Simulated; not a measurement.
# ScCuO2, relaxation

Run with:

```bash
dft run input.yaml --threads 2 --pin off --max-ram 3584MiB --backend cpu --events-out ev --progress --plain --runs-dir out
```

input.yaml:

```yaml
crystal:
  lattice:
    - [3.19389712, 0.0, 0.0]
    - [-1.59694856, 2.76599496, 0.0]
    - [0.0, 0.0, 11.28513611]
  atoms:
    - { symbol: Cu, position: [0.3333, 0.6667, 0.25] }
    - { symbol: Cu, position: [0.6666, 0.3333, 0.75] }
    - { symbol: Sc, position: [0.0, 0.0, 0.0] }
    - { symbol: Sc, position: [0.0, 0.0, 0.5] }
    - { symbol: O, position: [0.3333, 0.6667, 0.08976] }
    - { symbol: O, position: [0.6666, 0.3333, 0.58976] }
    - { symbol: O, position: [0.3333, 0.6667, 0.41024] }
    - { symbol: O, position: [0.6667, 0.3334, 0.91024] }
  symmetry: { tolerance: 0.0003 }
kpoints:
  mp_grid: { grid: [9, 9, 3], shift: [0, 0, 0] }
magnetization:
  spin_polarized: false
scf:
  occupations: { method: fermi_dirac, width: 0.1201 }
  lower_state_search: "off"
hamiltonian:
  pseudopotentials: { kind: paw }
  xc: pbe
  hubbard: { projectors: atomic, sites: [{ species: Cu, l: d, u_eff: 1.99 }] }
basis:
  ecutwfc: 420
  fft_grid_basis: typed
relax:
  max_steps: 40
  cell: { p_target: 0.0 }
  f_tol: 0.03
output:
  forces: true
  stress: true
  eigenvalues: true
  bader: true
  populations: true
  elf: true
  write_potential: true
  volumetric_format: npy
  dos:
    e_range: [-12, 8]
    de: 0.05
    projected: { site_lists: { Cu: [Cu], O: [O], Sc: [Sc] } }
checkpoint:
  read: saved_state
```

Origin of the cell: a database entry, scaled a little.

The saved state is a converged single point of the same cell.

Steps («new basis» is an SCF on plane waves selected anew at the same cell):

```tsv
step	ΔF (meV/atom)	max force component (eV/Å)	P (GPa)	volume (Å³)	SCF iterations	step was
1	0.0	0.249	6.96	99.70	9	accepted
2	-8.8	0.226	1.90	103.06	8	accepted
3	-10.3	0.129	0.15	104.01	6	accepted
4	-10.4	0.026	0.18	104.03	5	accepted
5	-10.4	0.000	0.01	104.07	5	accepted
6	-12.6	0.002	0.27	104.07	9	new basis
7	-12.5	0.000	0.01	104.28	6	accepted
8	-12.6	0.000	0.02	104.28	6	new basis
```

Before:

Space group P6_3/mmc (No. 194); the run's cell has a = 3.194 Å, b = 3.194 Å, c = 11.285 Å, α = 90.00°, β = 90.00°, γ = 120.00°. Shortest distances: Cu–O 1.81 Å, O–Sc 2.10 Å, O–O 2.74 Å, Cu–Cu 3.19 Å, Sc–Sc 3.19 Å, Cu–Sc 3.37 Å.

The relaxed structure.

Space group P6_3/mmc (No. 194); the run's cell has a = 3.242 Å, b = 3.242 Å, c = 11.457 Å, α = 90.00°, β = 90.00°, γ = 120.00°. Shortest distances: Cu–O 1.85 Å, O–Sc 2.13 Å, O–O 2.77 Å, Cu–Cu 3.24 Å, Sc–Sc 3.24 Å, Cu–Sc 3.42 Å.

```
CELL_PARAMETERS angstrom
3.24190 0.00000 0.00000
-1.62095 2.80757 0.00000
0.00000 0.00000 11.45705
ATOMIC_POSITIONS crystal
Cu 0.33333 0.66667 0.25000
Cu 0.66667 0.33333 0.75000
Sc 0.00000 0.00000 0.00000
Sc 0.00000 0.00000 0.50000
O 0.33333 0.66667 0.08886
O 0.66667 0.33333 0.58886
O 0.33333 0.66667 0.41114
O 0.66667 0.33333 0.91114
```

| Quantity | Value |
| --- | --- |
| Free energy lowered by | 12.6 meV/atom |
| Volume change | 4.60 % |
| Final pressure | 0.02 GPa |
| Relaxation steps listed | 8 |
| Gap on the mesh | 2.73 eV |

Caveats: the relaxation held the start's symmetry, so the end may be a saddle point.

It ran for 63 s on 2 threads of Arm Neoverse V2, on a shared host, peak memory 0.54 GiB, from a saved density.
